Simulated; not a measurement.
# Band structure of GdCo3B2

```
Gd Co B
1.0
     5.05900    0.00000    0.00000
    -2.52950    4.38122    0.00000
     0.00000    0.00000    3.01900
Gd Co B
1 3 2
Cartesian
  0.0000 0.0000 0.0000
  2.5295 0.0000 1.5095
  1.2647 2.1906 1.5095
  -1.2647 2.1906 1.5095
  0.0000 2.9208 0.0000
  2.5295 1.4604 0.0000
```

Atom numbers follow the list: Gd1, Co2, Co3, Co4, B5, B6.

The cell comes from COD entry 1511012, which wasn't checked; take it as a given geometry.

Semilocal functionals without a Hubbard term describe localised f shells poorly; where the shell is localised, the real material differs.

Other magnetic orders may lie lower; this is the state that the run reached.

No spin–orbit coupling, which matters for the heavy atoms here.

All numbers below come from DFT, PBE, all-electron LAPW, scalar-relativistic.

The runs use a Γ-centred 7×7×10 k mesh, Fermi–Dirac smearing of 0.05 eV, basis error target 0.5 meV/atom, spin-polarised from start moments Gd1 7, Co2 2, Co3 2, Co4 2 μB, ending with a cell moment of 6.95 μB.

Points in fractions of the reciprocal vectors of this cell: Γ (0, 0, 0), M (0.5, 0, 0), K (0.333, 0.333, 0), A (0, 0, 0.5), L (0.5, 0, 0.5), H (0.333, 0.333, 0.5). The path joins them by straight lines in the order Γ–M–K–Γ–A–L–H–A–L; legs that retrace an earlier one aren't tabulated. Energies are in eV from the Fermi level.

(1) Metal or insulator at this level of theory?

(2) Tabulate bands 41 to 48 of the spin-down channel, counted from the lowest band of the run, along the path.

Answers

(1) No gap opens: metallic or semimetallic.

(2) 
| k (1/Å) | point | band 41 | band 42 | band 43 | band 44 | band 45 | band 46 | band 47 | band 48 |
| --- | --- | --- | --- | --- | --- | --- | --- | --- | --- |
| 0.00 | Γ | -0.57 | -0.57 | -0.36 | -0.06 | -0.06 | 0.50 | 1.19 | 1.32 |
| 0.18 |  | -0.73 | -0.59 | -0.45 | -0.39 | -0.32 | 0.81 | 1.30 | 1.33 |
| 0.36 |  | -0.98 | -0.85 | -0.69 | -0.67 | -0.45 | 1.13 | 1.25 | 1.37 |
| 0.54 |  | -1.15 | -1.14 | -0.84 | -0.64 | -0.48 | 1.18 | 1.28 | 1.41 |
| 0.72 | M | -1.15 | -1.07 | -1.05 | -0.61 | -0.49 | 1.14 | 1.31 | 1.43 |
| 0.82 |  | -1.15 | -1.05 | -1.04 | -0.59 | -0.52 | 1.14 | 1.32 | 1.43 |
| 0.92 |  | -1.15 | -1.01 | -1.00 | -0.60 | -0.54 | 1.14 | 1.36 | 1.46 |
| 1.03 |  | -1.15 | -0.94 | -0.94 | -0.73 | -0.48 | 1.14 | 1.41 | 1.46 |
| 1.13 | K | -1.15 | -0.88 | -0.86 | -0.86 | -0.45 | 1.14 | 1.44 | 1.44 |
| 1.34 |  | -1.16 | -1.15 | -0.75 | -0.69 | -0.53 | 1.16 | 1.37 | 1.46 |
| 1.55 |  | -1.03 | -1.00 | -0.65 | -0.65 | -0.53 | 1.20 | 1.23 | 1.39 |
| 1.75 |  | -0.72 | -0.59 | -0.54 | -0.40 | -0.39 | 0.87 | 1.29 | 1.34 |
| 1.96 | Γ | -0.57 | -0.57 | -0.36 | -0.06 | -0.06 | 0.50 | 1.19 | 1.32 |
| 2.22 |  | -0.72 | -0.72 | -0.43 | 0.30 | 0.30 | 0.50 | 0.80 | 1.39 |
| 2.48 |  | -0.67 | -0.67 | -0.61 | 0.04 | 0.29 | 0.29 | 0.50 | 1.07 |
| 2.74 |  | -0.77 | -0.62 | -0.62 | -0.43 | -0.21 | -0.21 | 0.33 | 0.33 |
| 3.00 | A | -0.83 | -0.60 | -0.60 | -0.56 | -0.51 | -0.51 | -0.18 | -0.18 |
| 3.18 |  | -0.94 | -0.84 | -0.75 | -0.56 | -0.31 | -0.20 | -0.17 | 0.09 |
| 3.36 |  | -0.97 | -0.85 | -0.53 | -0.50 | -0.37 | -0.22 | -0.15 | 0.84 |
| 3.54 |  | -1.05 | -0.73 | -0.51 | -0.50 | -0.26 | -0.25 | -0.15 | 1.19 |
| 3.72 | L | -1.07 | -0.67 | -0.58 | -0.49 | -0.28 | -0.15 | -0.14 | 1.24 |
| 3.82 |  | -1.05 | -0.69 | -0.58 | -0.48 | -0.29 | -0.17 | -0.12 | 1.21 |
| 3.92 |  | -0.99 | -0.74 | -0.60 | -0.47 | -0.33 | -0.23 | -0.07 | 1.17 |
| 4.03 |  | -0.90 | -0.80 | -0.67 | -0.44 | -0.37 | -0.30 | -0.03 | 1.15 |
| 4.13 | H | -0.85 | -0.85 | -0.75 | -0.41 | -0.41 | -0.32 | -0.01 | 1.14 |
| 4.34 |  | -0.82 | -0.77 | -0.57 | -0.46 | -0.33 | -0.28 | -0.11 | 1.12 |
| 4.54 |  | -0.89 | -0.84 | -0.51 | -0.40 | -0.30 | -0.25 | -0.23 | 0.87 |
| 4.75 |  | -0.95 | -0.84 | -0.71 | -0.55 | -0.25 | -0.20 | -0.19 | 0.17 |
| 4.96 | A | -0.83 | -0.60 | -0.60 | -0.56 | -0.51 | -0.51 | -0.18 | -0.18 |

Timing: the run behind this (6 atoms in its input) took 2.1 min (wall time) on 2 threads (processor not recorded). The program was a development build.
